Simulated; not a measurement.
Runs of the program on MgO2. Symmetry: R-3m, No. 166, trigonal system. Conventional cell: a = 3.210 Å, b = 3.210 Å, c = 10.482 Å, α = 90.00°, β = 90.00°, γ = 120.00°. Mg (site symmetry -3m) has 6 O at 2.11 Å as nearest neighbours. Around O (site symmetry 3m) lie 1 O at 1.49 Å. The cell comes from a database or a generator and needn't be the stable form of this composition.

```tsv
task	level	potentials or basis	k mesh	cutoff (eV)	smearing	basis error allowed	gap on the mesh (eV)	pressure (GPa)	largest force (eV/Å)
band structure	LDA	all-electron LAPW, scalar-relativistic	10 × 10 × 10	553	fermi-dirac 0.05 eV	0.002 eV/atom	2.19	-9.9	(a)
phonons	PBEsol	all-electron LAPW, scalar-relativistic	10 × 10 × 10	585	fermi-dirac 0.05 eV	0.002 eV/atom	2.24	-	0.30
elastic constants	PBEsol	all-electron LAPW, scalar-relativistic	8 × 8 × 8	585	fermi-dirac 0.05 eV	0.002 eV/atom	2.24	-4.8	0.30
band structure	r2SCAN	all-electron LAPW, scalar-relativistic	10 × 10 × 10	553	fermi-dirac 0.05 eV	0.002 eV/atom	2.94	-5.3	(b)
single point	PBEsol	all-electron LAPW, scalar-relativistic	6 × 6 × 6	552	fermi-dirac 0.03 eV	0.002 eV/atom	2.24	-4.8	0.30
band structure	PBEsol	all-electron LAPW, scalar-relativistic	10 × 10 × 10	552	fermi-dirac 0.05 eV	0.002 eV/atom	2.24	-4.8	0.30
dielectric tensor	PBEsol	all-electron PAW datasets made for the crystal	10 × 10 × 10	720	fixed	-	2.24	-	-
```

Alike in all rows: no spin polarisation; cell as given.

Q: Estimate the missing entries.

A: (a) 0.42; (b) 0.15.

Caveats: the cell is more than 3 GPa from zero pressure, which shifts response properties (some runs).

A k mesh can miss the band edges.

The runs don't all hold the same shells in valence.

Run times: 7 timed runs behind this took 4.5 s to 3.3 min of wall time each (median 16 s), on 2 threads of Arm Neoverse V2. Of these: PBEsol single point (3 atoms), 4.5 s; LDA band structure (3 atoms), 15 s; PBEsol band structure (3 atoms), 15 s; r2SCAN band structure (3 atoms), 16 s; PBEsol elastic-constant run (3 atoms), 92 s; PBEsol phonon run, 2.9 min. Each time covers all that its run computed. The hosts were shared with other jobs. The program was a development build.
